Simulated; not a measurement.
# TiPd (Pm-3m): settings compared

The runs below take TiPd through relaxation of cell and atoms, with LDA, PBEsol, RPBE, revPBE, BLYP.

All numbers are computed with an electronic-structure code; they aren't measurements. Logs are shortened: lines on timing, memory, paths and dates and some standing lists are left out, and cuts for length are marked.

## Step 1: The structure

It takes space group Pm-3m (No. 221, cubic). Conventional cell: a = 3.180 Å, b = 3.180 Å, c = 3.180 Å, α = 90.00°, β = 90.00°, γ = 90.00°. Pd (site symmetry m-3m) is surrounded by 8 Ti at 2.75 Å. Ti (site symmetry m-3m) has 8 Pd at 2.75 Å as nearest neighbours.

## Step 2: Relaxation of cell and atoms, LDA

input.yaml

```yaml
crystal:
  lattice:
    - [3.18, 0.0, 0.0]
    - [0.0, 3.18, 0.0]
    - [0.0, 0.0, 3.18]
  atoms:
    - { symbol: Pd, position: [0.0, 0.0, 0.0] }
    - { symbol: Ti, position: [0.5, 0.5, 0.5] }
hamiltonian:
  xc: lda
  pseudopotentials: { kind: paw }
kpoints:
  mp_grid: { grid: [8, 8, 8] }
scf:
  occupations: { method: fermi_dirac, width: 0.05 }
output:
  forces: true
  stress: true
relax:
  f_tol: 0.01
  max_steps: 40
  cell: { stress_tol: 0.05 }
```

Potentials or basis: built-in PAW.

The run is started by

```
$ dft run input.yaml --threads 2 --pin off --max-ram 5632MiB --backend cpu --events-out ev --progress --plain --runs-dir out
```

Output:

```text
Warning: RAYON_NUM_THREADS=2 ignored (pool sized by the plan → 2); use --threads N
Engine: dft, x86_64-unknown-linux-gnu
Pseudopotentials: kind: paw
Pseudopotential: Pd, paw, valence charge 18, recommended cutoff 420 eV (normal), Pd.paw
Pseudopotential: Ti, paw, valence charge 12, recommended cutoff 420 eV (normal), Ti.paw
Functional definition: SPW92
  exchange = slater_x
  correlation = pw_c
Crystal: 2 atoms, lattice volume = 32.157 Å³
Basis set: ecut = 420 eV, 619 PW (Γ)
Bands: 19, of which v1, the nominal top of the filled ones, is band 15 counted from 1 (14 counted from 0)
Symmetry: 48 space group operations
Space group: Pm-3m (ITA 221), of the structure as read, at distance tolerance 3.2e-5 Å
k-points: 35 of 512
Non-local potential: Pd, projectors of the file, l = 0: 2, l = 1: 2, l = 2: 2, l = 3: 1
Non-local potential: Ti, projectors of the file, l = 0: 3, l = 1: 2, l = 2: 3, l = 3: 1
PAW form: soft (Blöchl's): semilocal exchange-correlation on the pseudo side does not see the compensation charge
PAW frozen core: Pd, regenerated for the run's functional, and the local potential with it (the file was generated under x = pbe(κ = 0.804, μ = 0.2195149727645171), c = pbe(β = 0.06672455060314922))
PAW frozen core: Ti, regenerated for the run's functional, and the local potential with it (the file was generated under x = pbe(κ = 0.804, μ = 0.2195149727645171), c = pbe(β = 0.06672455060314922))
PAW one-centre angular grid: Pd, 590 points (default); XC on 64 Gauss nodes
PAW one-centre angular grid: Ti, 590 points (default); XC on 64 Gauss nodes
Initial density: superposition of atomic densities (neutral atoms: chi_scale 0, normalization atom), corrected by the library's trained network
Initial wavefunctions: pseudopotential atomic-orbital guess
Functional: x = slater, c = lda
SCF iter   1: F=—  HF=-9295.793276 eV  |F-HF|=—  |Δ(HF+E_count)|=         —  Δρ=1.13e-2  dr2=4.33e-2  ethr=1.77e-3  ⟨swp⟩=5.2  Hψ=2680  notcnv=0
preconditioner: auto → none  [metal: Δε(μ)=0.023 eV  Ē_g=4.468 eV  σ=0.050 eV  W_gap=0.11  n_scr=6 (ndim 8)  ℏωp=24.5 eV  f_vac=0.000  D(μ)=3.69/eV (n_scr^D=56)  sad-step TF]
SCF iter   2: F=—  HF=-9295.787960 eV  |F-HF|=—  |Δ(HF+E_count)|=   5.32e-3  Δρ=5.34e-3  dr2=1.16e-2  ethr=1.44e-4  ⟨swp⟩=2.0  Hψ=1051  notcnv=0
SCF iter   3: F=—  HF=-9295.786360 eV  |F-HF|=—  |Δ(HF+E_count)|=   1.60e-3  Δρ=9.77e-4  dr2=4.78e-4  ethr=3.86e-5  ⟨swp⟩=1.6  Hψ=747  notcnv=0
SCF iter   4: F=—  HF=-9295.786313 eV  |F-HF|=—  |Δ(HF+E_count)|=   4.71e-5  Δρ=1.03e-4  dr2=2.18e-6  ethr=1.59e-6  ⟨swp⟩=1.9  Hψ=790  notcnv=0
SCF iter   5: F=—  HF=-9295.786314 eV  |F-HF|=—  |Δ(HF+E_count)|=   7.57e-7  Δρ=7.22e-6  dr2=1.25e-8  ethr=7.25e-9  ⟨swp⟩=2.0  Hψ=907  notcnv=0
SCF iter   6: F=-9295.786314 eV  HF=-9295.786314 eV  |F-HF|=7.11e-10  |Δ(HF+E_count)|=  9.68e-10  Δρ=1.70e-6  dr2=7.15e-10  ethr=4.17e-11  ⟨swp⟩=2.0  Hψ=2111  notcnv=0
SCF 1 converged in 6 iterations: F = -9295.786314 eV  dr2 = 7.15e-10
relax step   1: F+E_penalty+E_count = -9295.78631401 eV  Δ(F+E_penalty+E_count) = +0.000e0 eV  max|allowed force component| = 2.229e-29 eV/Å  Δτ_max = 0.0000 Å  P = -11.506 GPa  Ω = 32.157 Å³  (6 SCF iters, dr2 threshold 1.00e-7 eV, accepted)
Crystal: 2 atoms, lattice volume = 27.680 Å³
Basis set: ecut = 420 eV, 515 PW (Γ)
Initial density: handed on by an earlier stage of this run
Initial wavefunctions: those handed on with the density
SCF iter   1: F=—  HF=-9296.018890 eV  |F-HF|=—  |Δ(HF+E_count)|=         —  Δρ=6.62e-2  dr2=2.06e0  ethr=3.10e-3  ⟨swp⟩=4.7  Hψ=2622  notcnv=0
preconditioner: auto → none  [metal: Δε(μ)=0.028 eV  Ē_g=4.872 eV  σ=0.050 eV  W_gap=0.14  n_scr=6 (ndim 8)  ℏωp=26.4 eV  f_vac=0.000  D(μ)=4.28/eV (n_scr^D=80)]
SCF iter   2: F=—  HF=-9295.818777 eV  |F-HF|=—  |Δ(HF+E_count)|=   2.00e-1  Δρ=2.63e-2  dr2=3.30e-1  ethr=3.10e-3  ⟨swp⟩=1.9  Hψ=1016  notcnv=0
SCF iter   3: F=—  HF=-9295.774111 eV  |F-HF|=—  |Δ(HF+E_count)|=   4.47e-2  Δρ=8.61e-3  dr2=3.16e-2  ethr=1.10e-3  ⟨swp⟩=2.0  Hψ=848  notcnv=0
SCF iter   4: F=—  HF=-9295.769689 eV  |F-HF|=—  |Δ(HF+E_count)|=   4.42e-3  Δρ=1.23e-3  dr2=5.28e-4  ethr=1.05e-4  ⟨swp⟩=2.1  Hψ=983  notcnv=0
SCF iter   5: F=—  HF=-9295.769642 eV  |F-HF|=—  |Δ(HF+E_count)|=   4.66e-5  Δρ=3.57e-4  dr2=5.83e-5  ethr=1.76e-6  ⟨swp⟩=1.7  Hψ=843  notcnv=0
SCF iter   6: F=—  HF=-9295.769631 eV  |F-HF|=—  |Δ(HF+E_count)|=   1.11e-5  Δρ=9.30e-5  dr2=3.91e-6  ethr=1.94e-7  ⟨swp⟩=1.2  Hψ=682  notcnv=0
[... 24 lines left out ...]
SCF iter   4: F=—  HF=-9295.874781 eV  |F-HF|=—  |Δ(HF+E_count)|=   6.44e-6  Δρ=5.58e-5  dr2=4.02e-7  ethr=2.57e-7  ⟨swp⟩=2.1  Hψ=805  notcnv=0
iter 5 did not close the SCF: its close was put off for the readings that it lacked (scf_convergence_deferred on its scf_iter line)
SCF iter   5: F=-9295.874781 eV  HF=-9295.874781 eV  |F-HF|=9.13e-9  |Δ(HF+E_count)|=   5.19e-8  Δρ=7.55e-6  dr2=1.44e-8  ethr=1.34e-9  ⟨swp⟩=2.7  Hψ=1210  notcnv=0
SCF iter   6: F=-9295.874781 eV  HF=-9295.874781 eV  |F-HF|=5.33e-10  |Δ(HF+E_count)|=  5.06e-10  Δρ=1.31e-6  dr2=5.72e-10  ethr=4.80e-11  ⟨swp⟩=2.0  Hψ=2038  notcnv=0
SCF 4 converged in 6 iterations: F = -9295.874781 eV  dr2 = 5.72e-10
relax step   4: F+E_penalty+E_count = -9295.87478096 eV  Δ(F+E_penalty+E_count) = -1.636e-3 eV  max|allowed force component| = 9.861e-31 eV/Å  Δτ_max = 0.0000 Å  P = +0.247 GPa  Ω = 29.830 Å³  energy of the carried Pulay correction = +5.985e-4 eV  (6 SCF iters, dr2 threshold 2.00e-7 eV, accepted)
Crystal: 2 atoms, lattice volume = 29.869 Å³
iter 1 solved again at ethr=5.36e-7 eV; its pass at ethr=3.10e-3 eV (dr2=1.61e-4 eV) is discarded
SCF iter   1: F=—  HF=-9295.874817 eV  |F-HF|=—  |Δ(HF+E_count)|=         —  Δρ=5.61e-4  dr2=1.65e-4  ethr=5.36e-7  ⟨swp⟩=1.0  Hψ=2786  notcnv=0
preconditioner: auto → none  [metal: Δε(μ)=0.079 eV  Ē_g=4.898 eV  σ=0.050 eV  W_gap=0.34  n_scr=6 (ndim 8)  ℏωp=25.4 eV  f_vac=0.000  D(μ)=3.64/eV (n_scr^D=56)]
SCF iter   2: F=—  HF=-9295.874803 eV  |F-HF|=—  |Δ(HF+E_count)|=   1.42e-5  Δρ=1.89e-4  dr2=1.86e-5  ethr=5.36e-7  ⟨swp⟩=1.0  Hψ=666  notcnv=0
SCF iter   3: F=—  HF=-9295.874801 eV  |F-HF|=—  |Δ(HF+E_count)|=   1.76e-6  Δρ=4.67e-5  dr2=1.03e-6  ethr=6.19e-8  ⟨swp⟩=1.7  Hψ=720  notcnv=0
iter 4 did not close the SCF: its close was put off for the readings that it lacked (scf_convergence_deferred on its scf_iter line)
SCF iter   4: F=-9295.874801 eV  HF=-9295.874801 eV  |F-HF|=1.63e-9  |Δ(HF+E_count)|=   1.21e-7  Δρ=6.99e-6  dr2=6.58e-9  ethr=3.43e-9  ⟨swp⟩=2.1  Hψ=806  notcnv=0
iter 5 did not close the SCF: its close was put off for the readings that it lacked (scf_convergence_deferred on its scf_iter line)
SCF iter   5: F=-9295.874801 eV  HF=-9295.874801 eV  |F-HF|=2.71e-10  |Δ(HF+E_count)|=  6.77e-10  Δρ=1.07e-6  dr2=3.58e-10  ethr=2.19e-11  ⟨swp⟩=2.7  Hψ=1195  notcnv=0
SCF iter   6: F=-9295.874801 eV  HF=-9295.874801 eV  |F-HF|=1.46e-11  |Δ(HF+E_count)|=  1.82e-11  Δρ=1.91e-7  dr2=1.34e-11  ethr=1.19e-12  ⟨swp⟩=1.0  Hψ=1686  notcnv=0
SCF 5 converged in 6 iterations: F = -9295.874801 eV  dr2 = 1.34e-11
relax step   5: F+E_penalty+E_count = -9295.87480112 eV  Δ(F+E_penalty+E_count) = -2.017e-5 eV  max|allowed force component| = 1.183e-29 eV/Å  Δτ_max = 0.0000 Å  P = +0.003 GPa  Ω = 29.869 Å³  energy of the carried Pulay correction = +5.880e-4 eV  (6 SCF iters, dr2 threshold 1.52e-7 eV, accepted)
Initial wavefunctions: pseudopotential atomic-orbital guess (no wavefunctions were taken with the density)
iter 1 solved again at ethr=4.06e-8 eV; its pass at ethr=3.10e-3 eV (dr2=1.22e-5 eV) is discarded
SCF iter   1: F=—  HF=-9295.874301 eV  |F-HF|=—  |Δ(HF+E_count)|=         —  Δρ=7.34e-5  dr2=2.40e-7  ethr=4.06e-8  ⟨swp⟩=3.0  Hψ=4381  notcnv=0
preconditioner: auto → none  [metal: Δε(μ)=0.078 eV  Ē_g=4.893 eV  σ=0.050 eV  W_gap=0.33  n_scr=6 (ndim 8)  ℏωp=25.4 eV  f_vac=0.000  D(μ)=3.65/eV (n_scr^D=56)]
SCF iter   2: F=—  HF=-9295.874304 eV  |F-HF|=—  |Δ(HF+E_count)|=   2.83e-6  Δρ=3.61e-5  dr2=7.92e-8  ethr=8.02e-10  ⟨swp⟩=2.0  Hψ=1121  notcnv=0
SCF iter   3: F=—  HF=-9295.874304 eV  |F-HF|=—  |Δ(HF+E_count)|=   5.38e-8  Δρ=6.63e-6  dr2=1.15e-8  ethr=2.64e-10  ⟨swp⟩=2.1  Hψ=1001  notcnv=0
SCF iter   4: F=—  HF=-9295.874304 eV  |F-HF|=—  |Δ(HF+E_count)|=   2.34e-9  Δρ=1.19e-6  dr2=2.88e-10  ethr=3.84e-11  ⟨swp⟩=2.1  Hψ=1091  notcnv=0
iter 5 did not close the SCF: its close was put off for the readings that it lacked (scf_convergence_deferred on its scf_iter line)
SCF iter   5: F=-9295.874304 eV  HF=-9295.874304 eV  |F-HF|=1.82e-12  |Δ(HF+E_count)|=  9.09e-11  Δρ=1.69e-7  dr2=4.95e-12  ethr=1.00e-12  ⟨swp⟩=2.0  Hψ=1121  notcnv=0
SCF iter   6: F=-9295.874304 eV  HF=-9295.874304 eV  |F-HF|=1.82e-12  |Δ(HF+E_count)|=  1.82e-12  Δρ=2.10e-8  dr2=5.97e-14  ethr=1.00e-12  ⟨swp⟩=3.1  Hψ=2518  notcnv=0
SCF 6 converged in 6 iterations: F = -9295.874304 eV  dr2 = 5.97e-14
relax step   6: F+E_penalty+E_count = -9295.87430426 eV  Δ(F+E_penalty+E_count) = +4.969e-4 eV  max|allowed force component| = 1.210e-29 eV/Å  Δτ_max = 0.0000 Å  P = -0.003 GPa  Ω = 29.869 Å³  stress off target by 2.87e-3 GPa  SCF on the basis re-selected at this cell (its energy is not comparable with the rows above)  (6 SCF iters)
basis re-selected at this cell: Δ(F+E_penalty+E_count) = +4.969e-4 eV, ΔP = -0.006 GPa vs the last step (what re-selecting the basis moved, of the pressure what is left beyond the Pulay correction that the steps carried, after the strain that the cell walked since its last selection, with what the two solves' SCF thresholds leave and, on support functions, any second-order correction that the steps lacked; it is no measure of the basis error at this ecutwfc). This SCF's stress stands 2.87e-3 GPa from its target on what of the cell is left free (relax.cell.stress_tol is 5.00e-2 GPa) and its largest allowed force component is 1.21e-29 eV/Å (relax.f_tol is 1.00e-2 eV/Å): within both
SCF converged after 6 iterations
Free energy (F): -9295.874304 eV
Harris-Foulkes:  -9295.874304 eV  (|F-HF|=1.82e-12)
Internal energy: -9295.845133 eV  (E = F + TS)
E sigma→0 (E₀):  -9295.859719 eV
Entropy (-TS):   -0.029171 eV (-14.586 meV/atom)
Fermi energy:    18.180086 eV
--- Per-component energies (eV) ---
  E_band       = -293.075195
  E_kinetic    = 788.434132
  E_local      = -2614.658510  (includes V_loc(G=0)·N_el)
  E_nonlocal   = 232.228814
  E_hartree    = 1069.530397
  E_xc         = -266.360175
  E_vxc        = -335.592419  (∫ρ·V_xc dr)
  E_paw        = -4620.842919  (= ΣΔE_a)
  E_vpaw       = -502.548302  (= ΣTr[D̂ρ^β])
  E_aug_tail   = 0.000302  (compensation charges beyond the density's cutoff)
  E_ewald      = -3885.183858
  E_core_change = 1.006684  (= ΣΔE_core)
  E_smearing   = -0.029171  (= −TS)
  E_closure    = 0.000000  (closes the sum)
  Σ components = -9295.874304   (vs F -9295.874304, Δ=0.00e0)
--- Forces (eV/Å), atoms counted from 1 ---
  atom   1  Pd    -0.00000000     0.00000000     0.00000000
  atom   2  Ti    -0.00000000     0.00000000    -0.00000000
  max |Σ_I F_I| component: 2.63e-29 eV/Å
--- Stress (GPa, compression-positive) ---
       -0.002875       0.000000       0.000000
        0.000000      -0.002875      -0.000000
        0.000000      -0.000000      -0.002875
  P = ⅓ Tr σ = -0.0029 GPa (-0.029 kbar)
--- Relaxed structure (5 steps of the walk, 4 accepted, 1 SCFs on fresh bases) ---
  F+E_penalty+E_count = -9295.87430426 eV   max|allowed force component| = 1.210e-29 eV/Å   (the final SCF, on the basis selected at the relaxed cell)
  cell:  # Å, volume = 29.8692 Å³
    - [3.102710935020482, -9.870390964984584e-34, 3.611118645726067e-35]
    - [-9.870390964984584e-34, 3.102710935020482, 1.364200377274292e-34]
    - [-6.018531076210112e-35, 1.5246945393065616e-34, 3.102710935020482]
  atoms:
    - { symbol: Pd, position: [1.3311600977928355e-46, 8.032862659094696e-48, 8.032862659094696e-48] }
    - { symbol: Ti, position: [0.49999999999999994, 0.49999999999999994, 0.49999999999999994] }
```

Run time: 1.5 s. Hardware: 2 threads of AMD EPYC 9R45 (Zen 5), shared host; peak memory 0.36 GiB.

Results:

```yaml
Free_energy: -9295.8743 eV
Relaxed_volume: 14.93 Å³/atom
Relaxed_cell: a = 3.103 Å, b = 3.103 Å, c = 3.103 Å, α = 90.00°, β = 90.00°, γ = 90.00°
Space_group_after_relaxing_to_0.05_Å: Pm-3m (No. 221)
Energy_gained_by_relaxing: 44.0 meV/atom
Ionic_steps: 5
Pressure_after_relaxing: 0.0 GPa
```

The path:
```tsv
step	energy change (eV)	largest force (eV/Å)	volume (Å³)
1	0.0000	0.0000	32.16
2	-0.0868	0.0000	30.16
3	-0.0885	0.0000	29.83
4	-0.0885	0.0000	29.87
5	-0.0880	0.0000	29.87
```

Final structure:
```xyz
2
Lattice="3.1027 0.0000 0.0000 0.0000 3.1027 0.0000 0.0000 0.0000 3.1027" Properties=species:S:1:pos:R:3 pbc="T T T"
Pd    0.0000    0.0000    0.0000
Ti    1.5514    1.5514    1.5514
```

Caveat: the plane-wave basis is chosen anew once the cell has moved, so the energies of steps on either side of that aren't comparable; the PAW data sets come from PBE, with cores solved anew for the run's functional, which leaves a small shift of forces and pressure. Zero-point motion and thermal expansion aren't in these numbers.

## Step 3: Relaxation of cell and atoms, PBEsol

Edit input.yaml of step 2 so:

```diff
@@ -9,3 +9,3 @@
 hamiltonian:
-  xc: lda
+  xc: pbesol
   pseudopotentials: { kind: paw }
```

Potentials or basis: built-in PAW.

The run is started by

```
$ dft run input.yaml --threads 2 --pin off --max-ram 5632MiB --backend cpu --events-out ev --progress --plain --runs-dir out
```

Output:

```text
Warning: RAYON_NUM_THREADS=2 ignored (pool sized by the plan → 2); use --threads N
[... 4 set-up lines as earlier in the session ...]
Functional definition: PBEsol
  exchange = pbesol_x
  correlation = pbesol_c
Crystal: 2 atoms, lattice volume = 32.157 Å³
Basis set: ecut = 420 eV, 619 PW (Γ), exchange–correlation on 48×48×48 points (8 copies of the dense FFT grid, shifted against one another)
Bands: 19, of which v1, the nominal top of the filled ones, is band 15 counted from 1 (14 counted from 0)
[... 2 set-up lines as earlier in the session ...]
k-points: 35 of 512
[... 9 set-up lines as earlier in the session ...]
Functional: x = pbesol(κ = 0.804, μ = 0.12345679012345678), c = pbesol(β = 0.046)
SCF iter   1: F=—  HF=-9381.486595 eV  |F-HF|=—  |Δ(HF+E_count)|=         —  Δρ=9.73e-3  dr2=2.88e-2  ethr=1.77e-3  ⟨swp⟩=4.9  Hψ=2682  notcnv=0
preconditioner: auto → none  [metal: Δε(μ)=0.054 eV  Ē_g=4.539 eV  σ=0.050 eV  W_gap=0.26  n_scr=6 (ndim 8)  ℏωp=24.5 eV  f_vac=0.000  D(μ)=3.49/eV (n_scr^D=56)  sad-step TF]
SCF iter   2: F=—  HF=-9381.480729 eV  |F-HF|=—  |Δ(HF+E_count)|=   5.87e-3  Δρ=3.76e-3  dr2=4.45e-3  ethr=9.60e-5  ⟨swp⟩=2.5  Hψ=1206  notcnv=0
SCF iter   3: F=—  HF=-9381.479477 eV  |F-HF|=—  |Δ(HF+E_count)|=   1.25e-3  Δρ=4.07e-4  dr2=4.11e-5  ethr=1.48e-5  ⟨swp⟩=2.0  Hψ=1032  notcnv=0
SCF iter   4: F=—  HF=-9381.479463 eV  |F-HF|=—  |Δ(HF+E_count)|=   1.33e-5  Δρ=6.67e-5  dr2=7.98e-7  ethr=1.37e-7  ⟨swp⟩=2.5  Hψ=1097  notcnv=0
iter 5 did not close the SCF: its close was put off for the readings that it lacked (scf_convergence_deferred on its scf_iter line)
SCF iter   5: F=-9381.479464 eV  HF=-9381.479464 eV  |F-HF|=7.32e-9  |Δ(HF+E_count)|=   2.17e-7  Δρ=1.10e-5  dr2=3.27e-8  ethr=2.66e-9  ⟨swp⟩=2.0  Hψ=1112  notcnv=0
[... 65 lines left out ...]
SCF iter   5: F=-9381.510626 eV  HF=-9381.510626 eV  |F-HF|=3.64e-12  |Δ(HF+E_count)|=  1.11e-10  Δρ=1.55e-7  dr2=4.81e-12  ethr=1.00e-12  ⟨swp⟩=1.0  Hψ=665  notcnv=0
SCF iter   6: F=-9381.510626 eV  HF=-9381.510626 eV  |F-HF|=0.00e0  |Δ(HF+E_count)|=    0.00e0  Δρ=7.19e-9  dr2=4.29e-15  ethr=1.00e-12  ⟨swp⟩=3.1  Hψ=2533  notcnv=0
SCF 6 converged in 6 iterations: F = -9381.510626 eV  dr2 = 4.29e-15
relax step   6: F+E_penalty+E_count = -9381.51062588 eV  Δ(F+E_penalty+E_count) = +2.970e-4 eV  max|allowed force component| = 3.550e-30 eV/Å  Δτ_max = 0.0000 Å  P = +0.013 GPa  Ω = 30.756 Å³  stress off target by 1.27e-2 GPa  SCF on the basis re-selected at this cell (its energy is not comparable with the rows above)  (6 SCF iters)
basis re-selected at this cell: Δ(F+E_penalty+E_count) = +2.970e-4 eV, ΔP = +0.013 GPa vs the last step (what re-selecting the basis moved, of the pressure what is left beyond the Pulay correction that the steps carried, after the strain that the cell walked since its last selection, with what the two solves' SCF thresholds leave and, on support functions, any second-order correction that the steps lacked; it is no measure of the basis error at this ecutwfc). This SCF's stress stands 1.27e-2 GPa from its target on what of the cell is left free (relax.cell.stress_tol is 5.00e-2 GPa) and its largest allowed force component is 3.55e-30 eV/Å (relax.f_tol is 1.00e-2 eV/Å): within both
SCF converged after 6 iterations
Free energy (F): -9381.510626 eV
Harris-Foulkes:  -9381.510626 eV  (|F-HF|=0.00e0)
Internal energy: -9381.481952 eV  (E = F + TS)
E sigma→0 (E₀):  -9381.496289 eV
Entropy (-TS):   -0.028674 eV (-14.337 meV/atom)
Fermi energy:    17.726508 eV
--- Per-component energies (eV) ---
  E_band       = -306.890792
  E_kinetic    = 786.652894
  E_local      = -2663.899883  (includes V_loc(G=0)·N_el)
  E_nonlocal   = 225.872685
  E_hartree    = 1088.895644
  E_xc         = -265.784114
  E_vxc        = -334.523959  (∫ρ·V_xc dr)
  E_paw        = -4706.197602  (= ΣΔE_a)
  E_vpaw       = -498.784187  (= ΣTr[D̂ρ^β])
  E_aug_tail   = 0.000368  (compensation charges beyond the density's cutoff)
  E_ewald      = -3847.463853
  E_core_change = 0.441908  (= ΣΔE_core)
  E_smearing   = -0.028674  (= −TS)
  E_closure    = 0.000000  (closes the sum)
  Σ components = -9381.510626   (vs F -9381.510626, Δ=0.00e0)
--- Forces (eV/Å), atoms counted from 1 ---
  atom   1  Pd    -0.00000000    -0.00000000     0.00000000
  atom   2  Ti     0.00000000     0.00000000     0.00000000
  max |Σ_I F_I| component: 5.92e-30 eV/Å
--- Stress (GPa, compression-positive) ---
        0.012738      -0.000000      -0.000000
       -0.000000       0.012738      -0.000000
       -0.000000      -0.000000       0.012738
  P = ⅓ Tr σ = 0.0127 GPa (0.127 kbar)
--- Relaxed structure (5 steps of the walk, 4 accepted, 1 SCFs on fresh bases) ---
  F+E_penalty+E_count = -9381.51062588 eV   max|allowed force component| = 3.550e-30 eV/Å   (the final SCF, on the basis selected at the relaxed cell)
  cell:  # Å, volume = 30.7564 Å³
    - [3.1331294855641625, 3.4757016965113393e-34, -6.419766481290786e-35]
    - [3.515825237019407e-34, 3.1331294855641625, -3.209883240645393e-35]
    - [-9.62964972193618e-35, -3.209883240645393e-35, 3.1331294855641625]
  atoms:
    - { symbol: Pd, position: [-3.0840454851881434e-48, -3.872987353492087e-48, -1.434439760552625e-49] }
    - { symbol: Ti, position: [0.5, 0.5, 0.5] }
```

It took 1.6 s on 2 threads of AMD EPYC 9R45 (Zen 5), shared host; peak memory 0.36 GiB.

What came out:

```
Free energy                            : -9381.5106 eV
Relaxed volume                         : 15.38 Å³/atom
Relaxed cell                           : a = 3.133 Å, b = 3.133 Å, c = 3.133 Å, α = 90.00°, β = 90.00°, γ = 90.00°
Space group after relaxing (to 0.05 Å) : Pm-3m (No. 221)
Energy gained by relaxing              : 15.6 meV/atom
Ionic steps                            : 5
Pressure after relaxing                : 0.0 GPa
```

Step by step:
```
step  energy change (eV)  largest force (eV/Å)  volume (Å³)
   1              0.0000                0.0000        32.16
   2             -0.0312                0.0000        30.87
   3             -0.0315                0.0000        30.75
   4             -0.0315                0.0000        30.76
   5             -0.0312                0.0000        30.76
```

Final structure:
```
CELL_PARAMETERS angstrom
3.13313 0.00000 0.00000
0.00000 3.13313 0.00000
0.00000 0.00000 3.13313
ATOMIC_POSITIONS crystal
Pd 0.00000 0.00000 0.00000
Ti 0.50000 0.50000 0.50000
```

Caveat: the plane-wave basis is chosen anew once the cell has moved, so the energies of steps on either side of that aren't comparable; the PAW data sets come from PBE, with cores solved anew for the run's functional, which leaves a small shift of forces and pressure.

(Continued in part 2 of 2.)
